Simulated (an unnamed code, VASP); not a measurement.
## Al35CuN36 (Cu_Al): VASP beside the unnamed code

Wanted: the spread between two codes on one cell, functional and k mesh. The cell is taken from a series of runs on this material, whose earlier steps may have relaxed, scaled, displaced or heated it; both programs get it as it stands.

Calculated with the unnamed code; plane waves, with VASP 6.6.1 beside it; r2SCAN.

## Step 1: Starting point

The cell holds 72 atoms: 35 Al, 36 N and 1 Cu. Its edges and angles: a = 9.320 Å, b = 9.320 Å, c = 9.956 Å, α = 90.0°, β = 90.0°, γ = 120.0°. It derives from AlN (AlN (P6_3mc)). Nearest the centre at fractional (0.444, 0.556, 0.500): Cu72 at 0.01 Å, N40 at 1.93 Å, N56 at 1.93 Å, N52 at 1.94 Å, N55 at 1.94 Å, Al7 at 3.09 Å, Al22 at 3.09 Å, Al5 at 3.09 Å. The cell carries charge +1.

Coordinates:

```cif
data_structure
_symmetry_space_group_name_H-M 'P 1'
_symmetry_Int_Tables_number 1
_cell_length_a 9.3196
_cell_length_b 9.3196
_cell_length_c 9.9565
_cell_angle_alpha 90.000
_cell_angle_beta 90.000
_cell_angle_gamma 120.000
_cell_volume 748.91
loop_
_atom_site_label
_atom_site_type_symbol
_atom_site_fract_x
_atom_site_fract_y
_atom_site_fract_z
_atom_site_occupancy
Al1 Al 0.22266 0.11069 0.24925 1
Al2 Al 0.11032 0.21881 0.50065 1
Al3 Al 0.22236 0.11054 0.75046 1
Al4 Al 0.11129 0.22150 0.99937 1
Al5 Al 0.22363 0.44484 0.24567 1
Al6 Al 0.11121 0.55854 0.50121 1
Al7 Al 0.21837 0.44209 0.74981 1
Al8 Al 0.11140 0.55589 0.99924 1
Al9 Al 0.22259 0.77783 0.24912 1
Al10 Al 0.11147 0.88899 0.49980 1
Al11 Al 0.22240 0.77799 0.75062 1
Al12 Al 0.11160 0.88883 0.99994 1
Al13 Al 0.55645 0.11097 0.24886 1
Al14 Al 0.44212 0.21826 0.50120 1
Al15 Al 0.55649 0.11110 0.75024 1
Al16 Al 0.44453 0.22135 0.99926 1
Al17 Al 0.55600 0.44441 0.24541 1
Al18 Al 0.55826 0.44209 0.74995 1
Al19 Al 0.44503 0.55541 0.99794 1
Al20 Al 0.55568 0.77685 0.24565 1
Al21 Al 0.44193 0.88917 0.50108 1
Al22 Al 0.55822 0.78189 0.74980 1
Al23 Al 0.44456 0.88899 0.99930 1
Al24 Al 0.88926 0.11113 0.24935 1
Al25 Al 0.77860 0.22185 0.50003 1
Al26 Al 0.88921 0.11114 0.75014 1
Al27 Al 0.77832 0.22212 0.99982 1
Al28 Al 0.88942 0.44398 0.24887 1
Al29 Al 0.78218 0.55839 0.50113 1
Al30 Al 0.88921 0.44389 0.75024 1
Al31 Al 0.77901 0.55585 0.99930 1
Al32 Al 0.88976 0.77782 0.24923 1
Al33 Al 0.78161 0.89012 0.50064 1
Al34 Al 0.88984 0.77802 0.75046 1
Al35 Al 0.77891 0.88910 0.99934 1
N36 N 0.22239 0.11092 0.44007 1
N37 N 0.11190 0.22204 0.19041 1
N38 N 0.22243 0.11110 0.94057 1
N39 N 0.11146 0.22147 0.69016 1
N40 N 0.21775 0.44230 0.43825 1
N41 N 0.11200 0.55540 0.19009 1
N42 N 0.22259 0.44448 0.93984 1
N43 N 0.11160 0.55565 0.69039 1
N44 N 0.22220 0.77825 0.44001 1
N45 N 0.11178 0.88865 0.19036 1
N46 N 0.22253 0.77797 0.94056 1
N47 N 0.11173 0.88867 0.69024 1
N48 N 0.55610 0.11098 0.43997 1
N49 N 0.44504 0.22171 0.19011 1
N50 N 0.55597 0.11117 0.94037 1
N51 N 0.44481 0.22133 0.69038 1
N52 N 0.55893 0.44157 0.43805 1
N53 N 0.44530 0.55514 0.18873 1
N54 N 0.55597 0.44441 0.93992 1
N55 N 0.44509 0.55513 0.69480 1
N56 N 0.55829 0.78282 0.43811 1
N57 N 0.44502 0.88844 0.19017 1
N58 N 0.55594 0.77785 0.93983 1
N59 N 0.44472 0.88876 0.69029 1
N60 N 0.88935 0.11106 0.44005 1
N61 N 0.77852 0.22192 0.19037 1
N62 N 0.88921 0.11118 0.94036 1
N63 N 0.77845 0.22193 0.69031 1
N64 N 0.88954 0.44437 0.43999 1
N65 N 0.77875 0.55541 0.19020 1
N66 N 0.88930 0.44444 0.94037 1
N67 N 0.77903 0.55559 0.69033 1
N68 N 0.88958 0.77809 0.44006 1
N69 N 0.77848 0.88856 0.19032 1
N70 N 0.88931 0.77791 0.94056 1
N71 N 0.77886 0.88885 0.69019 1
Cu72 Cu 0.44536 0.55522 0.49899 1
```

## Step 2: unnamed code: single point, r2SCAN

The unnamed code runs on its PAW soft_1 files.

A single point takes one fixed geometry, so differences don't come from the geometry; what else differs is listed under the comparison.

Contents of input.yaml:

```yaml
crystal:
  checkpoint: "../qp1_M3.relax.run"
  host: checkpoint
total_charge: 1
basis:
  ecutwfc: 500
  xc_grid: 2
hamiltonian:
  xc: r2scan
  pseudopotentials: { kind: paw, paw: { folder: soft_1 } }
kpoints:
  mp_grid: { grid: [2, 2, 2], shift: [0.5, 0.5, 0.5] }
magnetization:
  spin_polarized: true
  initial_magnetization: 3
  spin_locking: { lock_magnetization: hard }
scf:
  occupations: { method: fermi_dirac, width: 0.01 }
  max_iter: 60
output:
  forces: true
  eigenvalues: true
  charged_corrections:
    epsilon: [4.49, 4.49, 4.72]
    static_epsilon: [8.15, 8.15, 9.65]
    defect_position: [0.444444, 0.555556, 0.499602]
  eigenstates: { localisation: true }
  populations: true
  efg: {}
checkpoint:
  read: "../qp1_M3.relax.run"
  write: "../qp1_M3.point.run"
  compress: false
  write_wavefunctions: false
  write_every: 100000
```

Run with:

```bash
$ dft run input.yaml --threads 4 --pin off --max-ram 15073MiB --backend cpu --events-out ev --progress --plain --runs-dir out
```

Numbers of over 12 decimals in the logs are rounded to 6 here.

Log:

```text
Warning: This run holds its total moment fixed (magnetization.spin_locking.lock_magnetization: hard) and mixes its density by anderson or broyden (scf.mixing.algorithm, typed or taken by auto). Slabs with a fixed moment have converged under broyden above another state at the same moment, at the default mixing steps and at smaller ones, and under scf.lower_state_search: standard, light or off a state that such a mixer [...]
crystal.checkpoint: the structure is that of <dir>, a `relax` run, at its step 5: its result, under r2scan at a charge of 1 e; 72 atoms read, 1 with a starting moment; crystal.structure_sha256 for this input is
Engine: dft, x86_64-unknown-linux-gnu
Pseudopotentials: kind: paw
Pseudopotential: Al, paw, valence charge 3, recommended cutoff 500 eV (meta_gga), soft_1/Al.paw
Pseudopotential: N, paw, valence charge 5, recommended cutoff 500 eV (meta_gga), soft_1/N.paw
Pseudopotential: Cu, paw, valence charge 19, recommended cutoff 500 eV (meta_gga), soft_1/Cu.paw
Functional definition: r2SCAN
  parameter k0 = 0.174
  parameter k1 = 0.065
  parameter a1 = 4.9479
  exchange = r2scan_x(k0 = k0, k1 = k1, a1 = a1)
  correlation = r2scan_c
Crystal: 72 atoms, lattice volume = 748.907 Å³
Basis set: ecut = 500 eV, 18913 PW (Γ), exchange–correlation on 144×144×150 points (8 copies of the dense FFT grid, shifted against one another)
Bands: 225, of which v1, the nominal top of the filled ones, is band 152 counted from 1 (151 counted from 0)
Symmetry: 1 space group operations
Space group: P1 (ITA 1), of the structure as read, at distance tolerance 9.1e-5 Å
Magnetic group: BNS 1.1 (UNI 1), of the structure as read, at distance tolerance 9.1e-5 Å
k-points: 4 of 8 (time reversal used)
Non-local potential: Al, projectors of the file, l = 0: 2, l = 1: 2, l = 2: 1
Non-local potential: N, projectors of the file, l = 0: 2, l = 1: 2, l = 2: 1
Non-local potential: Cu, projectors of the file, l = 0: 3, l = 1: 2, l = 2: 3, l = 3: 1
PAW form: soft (Blöchl's): semilocal exchange-correlation on the pseudo side does not see the compensation charge
PAW frozen core: Al, regenerated for the run's functional (the file was generated under x = pbe(κ = 0.804, μ = 0.219515), c = pbe(β = 0.066725))
PAW frozen core: N, regenerated for the run's functional (the file was generated under x = pbe(κ = 0.804, μ = 0.219515), c = pbe(β = 0.066725))
PAW frozen core: Cu, regenerated for the run's functional (the file was generated under x = pbe(κ = 0.804, μ = 0.219515), c = pbe(β = 0.066725))
PAW one-centre angular grid: Al, 302 points (default); XC on 160 Gauss nodes
PAW one-centre angular grid: N, 302 points (default); XC on 160 Gauss nodes
PAW one-centre angular grid: Cu, 590 points (default); XC on 160 Gauss nodes
Initial density: read from a saved state, or passed on in memory by an earlier SCF of this step, an earlier step, the calling program or the single point that the run made first
Stability of the state it starts from, as read at its close in the collinear treatment: not read, because the mixer in use, unlike msr1, does not test its closes by its own steps (another_mixer); its run was given moments
Starting moments: Σ|m| = 3 μB on 1 of 72 sites; this step starts from the density that it was given
Initial wavefunctions: pseudopotential atomic-orbital guess — the wavefunctions supplied were not used: k-point sampling differs
Functional: x = r2scan, c = r2scan; τ floored in thin density (d = 2e-4 eV/Å³)
iter 1 solved again at ethr=6.72e-6 eV; its pass at ethr=3.10e-3 eV (dr2=2.04e-2 eV) is discarded
SCF iter   1: F=—  HF=-39517.611599 eV  |F-HF|=—  |Δ(HF+E_count)|=         —  Δρ=1.19e-3 (↑7.62e-4 ↓1.19e-3)  dr2=1.83e-2  dr2_τ=3.67e-4  dr2_m=1.90e-3  M=3.000 μB ∫|m|=3.146 μB  β_m=1.20  ethr=6.72e-6  ⟨swp⟩=8.1  Hψ=12905  notcnv=0
preconditioner: auto → Resta (q_TF=auto, 2.346 Å⁻¹)  ε∞=3.8  [insulator: Δε(μ)=0.769 eV  Ē_g=13.932 eV  σ=0.010 eV  W_gap=1.00  n_scr=162 (ndim 8)  ℏωp=23.3 eV  f_vac=0.000  D(μ)=0.00/eV (n_scr^D=0)  ε∞_Penn≈3.8]
spin=Collinear: Resta preconditioning applied to the charge; magnetization (m = ρ↑ − ρ↓) channel mixes plain (no charge-response kernel on spin).
SCF iter   2: F=—  HF=-39517.611374 eV  |F-HF|=—  |Δ(HF+E_count)|=   2.25e-4  Δρ=5.80e-4 (↑5.46e-4 ↓5.80e-4)  dr2=6.33e-3  dr2_τ=4.98e-5  dr2_m=8.33e-5  M=3.000 μB ∫|m|=3.145 μB  β_m=1.20  ethr=6.04e-6  ⟨swp⟩=2.5  Hψ=3478  notcnv=0  κ⁻¹=1.0e0(r=1)
[...]
k-point 1 ↑: bands = [... 148 lower, 6.5185, 6.6545, 6.6927, 6.7192, 6.8402, 13.0048, 13.0359, 13.0918, ... 69 higher]
  k-point 2 ↑: bands = [... 148 lower, 6.5420, 6.6190, 6.6350, 6.8019, 6.8598, 12.5268, 12.9056, 13.1719, ... 69 higher]
  k-point 3 ↓: bands = [... 148 lower, 6.7493, 6.7549, 7.6475, 7.8141, 7.8538, 12.5987, 12.9515, 13.1845, ... 69 higher]
--- Löwdin populations: 72 sites ---
  site symbol       q [e]    m [muB]
     0     Al      1.8543    -0.0005
     1     Al      1.8714    -0.0066
     2      N      6.0670     0.0011
     3      N      6.0580     0.0193
     4     Al      1.8552    -0.0001
     5     Al      1.8564    -0.0006
     6      N      6.0619     0.0046
     7      N      6.0657    -0.0001
     8     Al      1.8732    -0.0090
     9     Al      1.8730    -0.0073
    10      N      5.9503     0.4928
    11      N      6.0588     0.0187
    12     Al      1.8732    -0.0094
    13     Al      1.8562    -0.0006
    14      N      6.0544     0.0301
    15      N      6.0660     0.0001
    16     Al      1.8540    -0.0005
    17     Al      1.8567    -0.0010
    18      N      6.0673     0.0010
    19      N      6.0631     0.0024
    20     Al      1.8551    -0.0001
    21     Al      1.8546    -0.0003
    22      N      6.0623     0.0044
    23      N      6.0613     0.0020
[...]
64     Al      1.8542    -0.0005
    65     Al      1.8714    -0.0066
    66      N      6.0671     0.0011
    67      N      6.0581     0.0193
    68     Al      1.8553    -0.0001
    69     Al      1.8564    -0.0006
    70      N      6.0618     0.0046
    71      N      6.0656    -0.0001
  spilling = 0.008074 (of n_electrons = 303.000000)
```

Elapsed: 2.7 min, on 4 threads of Intel Xeon Platinum 8375C at 2.90GHz (Ice Lake), shared host; peak memory 4.8 GiB.

## Step 3: VASP: single point, r2SCAN

The same cell, functional, mesh and smearing now go to VASP, with its own data sets.

Lines of VASP's logs that name or quote its potential files are left out.

Contents of INCAR:

```
SYSTEM = Al35CuN36
PREC = Accurate
ENCUT = 580
EDIFF = 1E-06
NELM = 200
ISMEAR = -1
SIGMA = 0.01
LREAL = Auto
ALGO = Normal
METAGGA = R2SCAN
LASPH = .TRUE.
NELECT = 295
NBANDS = 200
ISPIN = 2
MAGMOM = -0 0 0 0 0 0 0 0 -0 -0 0 -0 -0 0 -0 0 0 0 -0 0 0 0 0 -0 -0 -0 -0 -0 0 -0 0 -0 0 0 0 0 0.01 0 -0 0.33 0.01 0.02 -0 0 0 0 0 0.04 0.01 0 -0 0.33 0.01 0.02 0.33 0.33 0.01 0.02 -0 0.03 -0 0 0 0.04 0.01 0 -0 0 0.01 0 -0 0.85
LMAXMIX = 4
LORBIT = 11
LWAVE = .FALSE.
LCHARG = .FALSE.
ISIF = 2
ISYM = 0
NUPDOWN = 3
GGA_COMPAT = .FALSE.
LMIXTAU = .TRUE.
KPAR = 4
```

Contents of POSCAR:

```
Al35CuN36
1.0
    9.3195655359      0.0000000860      0.0000000000
   -4.6597828424      8.0709804634      0.0000000000
    0.0000000000      0.0000000000      9.9564777190
Al N Cu
35 36 1
Direct
    0.2226564723      0.1106916777      0.2492500574
    0.1103187617      0.2188129279      0.5006480192
    0.2223606937      0.1105438033      0.7504590760
    0.1112935028      0.2214962041      0.9993709443
    0.2236273374      0.4448436705      0.2456663638
    0.1112133188      0.5585398812      0.5012093576
    0.2183699011      0.4420914637      0.7498090460
    0.1114026601      0.5558936184      0.9992392550
    0.2225921149      0.7778349235      0.2491172935
    0.1114674201      0.8889913466      0.4997956535
    0.2224034195      0.7779872498      0.7506173846
    0.1115960005      0.8888267999      0.9999402664
    0.5564527462      0.1109730129      0.2488630255
    0.4421197547      0.2182596282      0.5011952800
    0.5564914011      0.1110988903      0.7502376682
    0.4445304234      0.2213533604      0.9992646628
    0.5560033418      0.4444051494      0.2454060485
    0.5582582849      0.4420916761      0.7499462216
    0.4450257430      0.5554144061      0.9979410430
    0.5556764483      0.7768487237      0.2456505666
    0.4419261277      0.8891676904      0.5010819422
    0.5582203627      0.7818943741      0.7497978778
    0.4445631183      0.8889905830      0.9992998985
    0.8892619166      0.1111300519      0.2493501728
    0.7785962928      0.2218523512      0.5000321790
    0.8892054769      0.1111364626      0.7501380707
    0.7783166915      0.2221163152      0.9998166173
    0.8894246404      0.4439785059      0.2488656760
    0.7821762024      0.5583931457      0.5011306394
    0.8892052684      0.4438904050      0.7502419909
    0.7790136519      0.5558510580      0.9993006826
    0.8897626005      0.7778150477      0.2492294457
    0.7816064025      0.8901151407      0.5006381180
    0.8898409777      0.7780162343      0.7504641411
    0.7789051892      0.8890959662      0.9993371419
    0.2223943820      0.1109197627      0.4400733188
    0.1119007306      0.2220393524      0.1904126045
    0.2224321059      0.1110996903      0.9405738613
    0.1114623384      0.2214674149      0.6901617485
    0.2177526693      0.4423032897      0.4382526180
    0.1120001841      0.5554036366      0.1900862969
    0.2225870514      0.4444801960      0.9398405828
    0.1115999021      0.5556540738      0.6903867932
    0.2222028849      0.7782500725      0.4400113798
    0.1117795294      0.8886459229      0.1903608993
    0.2225301839      0.7779732853      0.9405569306
    0.1117307329      0.8886694834      0.6902432056
    0.5561014137      0.1109763682      0.4399713510
    0.4450391692      0.2217148483      0.1901098088
    0.5559749471      0.1111745166      0.9403748352
    0.4448057918      0.2213319277      0.6903829355
    0.5589331591      0.4415665522      0.4380511622
    0.4453008163      0.5551384947      0.1887318873
    0.5559746820      0.4444056189      0.9399207297
    0.4450861987      0.5551307221      0.6947980510
    0.5582894194      0.7828190387      0.4381147760
    0.4450187847      0.8884449087      0.1901709201
    0.5559439702      0.7778489338      0.9398308577
    0.4447209440      0.8887572887      0.6902880592
    0.8893467461      0.1110568000      0.4400462471
    0.7785220072      0.2219159705      0.1903720441
    0.8892109358      0.1111787078      0.9403583358
    0.7784479041      0.2219331284      0.6903133387
    0.8895386338      0.4443727897      0.4399870086
    0.7787504063      0.5554112608      0.1901958296
    0.8892971416      0.4444392604      0.9403739734
    0.7790330749      0.5555911466      0.6903300882
    0.8895847100      0.7780880042      0.4400642643
    0.7784824848      0.8885613416      0.1903239607
    0.8893142751      0.7779114682      0.9405632786
    0.7788603367      0.8888511271      0.6901866441
    0.4453622239      0.5552195090      0.4989854434
```

Contents of KPOINTS:

```
Points of the shifted mesh
8
Reciprocal
 0.2500000000  0.2500000000  0.2500000000 1
 0.2500000000  0.2500000000  0.7500000000 1
 0.2500000000  0.7500000000  0.2500000000 1
 0.2500000000  0.7500000000  0.7500000000 1
 0.7500000000  0.2500000000  0.2500000000 1
 0.7500000000  0.2500000000  0.7500000000 1
 0.7500000000  0.7500000000  0.2500000000 1
 0.7500000000  0.7500000000  0.7500000000 1
```

Potentials, in the order of the species: Al, N and Cu (PBE family, release 64).

Run with:

```bash
$ mpirun -np 8 vasp_std
```

Log:

```text
[banner, memory and clock lines left out]
running    8 mpi-ranks, on    1 nodes
[...]
|                                                                             |
|           W    W    AA    RRRRR   N    N  II  N    N   GGGG   !!!           |
|           W    W   A  A   R    R  NN   N  II  NN   N  G    G  !!!           |
|           W    W  A    A  R    R  N N  N  II  N N  N  G       !!!           |
|           W WW W  AAAAAA  RRRRR   N  N N  II  N  N N  G  GGG   !            |
|           WW  WW  A    A  R   R   N   NN  II  N   NN  G    G                |
|           W    W  A    A  R    R  N    N  II  N    N   GGGG   !!!           |
|                                                                             |
|     For optimal performance we recommend to set                             |
|       NCORE = 2 up to number-of-cores-per-socket                            |
|     NCORE specifies how many cores store one orbital (NPAR=cpu/NCORE).      |
|     This setting can greatly improve the performance of VASP for DFT.       |
[...]
DAV:   5    -0.862567678953E+03   -0.16397E+00   -0.16339E+00  7680   0.296E+00BRMIX: very serious problems
 the old and the new charge density differ
 old charge density:   296.00000 new  295.00000
BRMIX: very serious problems
 the old and the new charge density differ
 old charge density:   296.00000 new  295.00000
BRMIX: very serious problems
 the old and the new charge density differ
 old charge density:   296.00000 new  295.00000
BRMIX: very serious problems
 the old and the new charge density differ
 old charge density:   296.00000 new  295.00000
    0.640E+01
DAV:   6    -0.743007372482E+03    0.11956E+03   -0.53970E+02  9568   0.925E+01    0.458E+01
DAV:   7    -0.711200569467E+03    0.31807E+02   -0.12842E+02  9464   0.499E+01    0.207E+01
DAV:   8    -0.706007293298E+03    0.51933E+01   -0.26966E+01 10120   0.598E+01    0.187E+01
DAV:   9    -0.693647471146E+03    0.12360E+02   -0.12857E+01  9704   0.523E+01    0.124E+01
[...]
DAV:  18    -0.696358758122E+03   -0.10966E-04   -0.21480E-04  9528   0.245E-01    0.137E-02
DAV:  19    -0.696358753364E+03    0.47581E-05   -0.47643E-05  9264   0.190E-02    0.612E-03
DAV:  20    -0.696358753965E+03   -0.60068E-06   -0.16114E-06  5088   0.907E-03
   1 F= -.69635875E+03 E0= -.69635875E+03  d E =-.458745E-13  mag=     3.0000
```

From OUTCAR (step 3):

```text
  FREE ENERGIE OF THE ION-ELECTRON SYSTEM (eV)
  ---------------------------------------------------
  free  energy   TOTEN  =      -696.3587539648 eV

  energy  without entropy=     -696.3587539648  energy(sigma->0) =     -696.35875396

 magnetization (x)
# of ion       s       p       d       tot
------------------------------------------
    1       -0.000  -0.000   0.000  -0.000
    2       -0.000   0.001   0.000   0.000
    3       -0.000   0.000   0.000   0.000
    4       -0.000   0.001   0.000   0.001
    5       -0.001  -0.000   0.000  -0.001
    6       -0.001   0.001   0.000   0.000
    7       -0.001   0.000   0.000  -0.001
    8       -0.000   0.001   0.000   0.001
    9       -0.000  -0.000   0.000  -0.000
   10       -0.000  -0.000   0.000  -0.001
   11       -0.000   0.000   0.000   0.000
   12       -0.000  -0.000   0.000  -0.000
   13       -0.000  -0.000   0.000  -0.001
[...]
--------------------------------------------------
tot          0.035   1.590   0.793   2.418
```

The magnetic state follows from one typed start and may not be the lowest.

## Step 4: Comparison

Known differences besides the potentials themselves: VASP starts from the moments at which the unnamed code ended; VASP keeps PBE cores, the unnamed code makes them for the functional; the cutoff is 500 eV in the unnamed code and 580 eV in VASP (PREC = Accurate, projectors in real space); site moments are counted in spheres of each program's own size. Total energies have different zeros and are not compared.

The two programs side by side:

| quantity | unnamed code | VASP | difference |
| --- | --- | --- | --- |
| total moment, fixed by the input (μB) | 3.00 | 3.00 | 0.00 |
| moment on Cu72 (μB) | 0.85 | 0.89 | -0.03 |
| moment on N52 (μB) | 0.33 | 0.32 | +0.02 |
| moment on N55 (μB) | 0.33 | 0.31 | +0.02 |
| moment on N40 (μB) | 0.33 | 0.31 | +0.02 |
| moment on N56 (μB) | 0.33 | 0.31 | +0.02 |

Forces on 7 of the 72 atoms, those with the largest forces and the largest differences (eV/Å; atoms numbered as in POSCAR):

| atom | unnamed code x, y, z | VASP x, y, z |
| --- | --- | --- |
| Al2 | 0.112, 0.023, 0.049 | 0.119, 0.031, 0.054 |
| Al24 | 0.037, -0.014, -0.119 | 0.036, -0.014, -0.124 |
| Al25 | -0.111, 0.065, 0.003 | -0.112, 0.066, 0.003 |
| Al33 | 0.046, -0.106, 0.055 | 0.042, -0.117, 0.059 |
| N40 | -0.040, -0.066, -0.007 | -0.133, -0.119, -0.035 |
| N52 | 0.059, -0.040, 0.021 | 0.152, -0.094, -0.009 |
| N56 | 0.031, 0.057, 0.006 | 0.031, 0.164, -0.022 |

The forces differ by 15 meV/Å r.m.s., which is 40.0 % of the r.m.s. force of 0.038 eV/Å (both taken over all components). The cell carries a charge of +1 e against a uniform background, so its pressure also hangs on how the neutralising background is counted, and in a defect's cell a gap may be the spacing between its levels.

## Step 5: Summary of results

- r.m.s. force difference (single point, r2SCAN): 15 meV/Å

The r.m.s. force difference is 15 meV/Å (single point, r2SCAN), beyond the 12 meV/Å picked in this series as the mark of a large difference. The data sets hold unlike numbers of valence electrons (303 in the unnamed code and 295 in VASP), so part of the differences may come from the potentials. What causes the difference of the single point, r2SCAN pair stays open here. How closely two codes agree says nothing of how well the functional describes the real material.

[Lines on the potential files, build, host, timing and source positions are cut from VASP's logs without a mark.]

[Logs are printed without paths, hosts, clocks, repeated set-up lines and the standing remarks that a program may print on its own settings, such as how far it seeks lower states.]

[Hosts, paths, dates, database ids (printed as entryN), source tags and the programs' standing remarks are cut or masked in the printed files.]

[VASP runs that did not converge can be left out without a line of their own.]
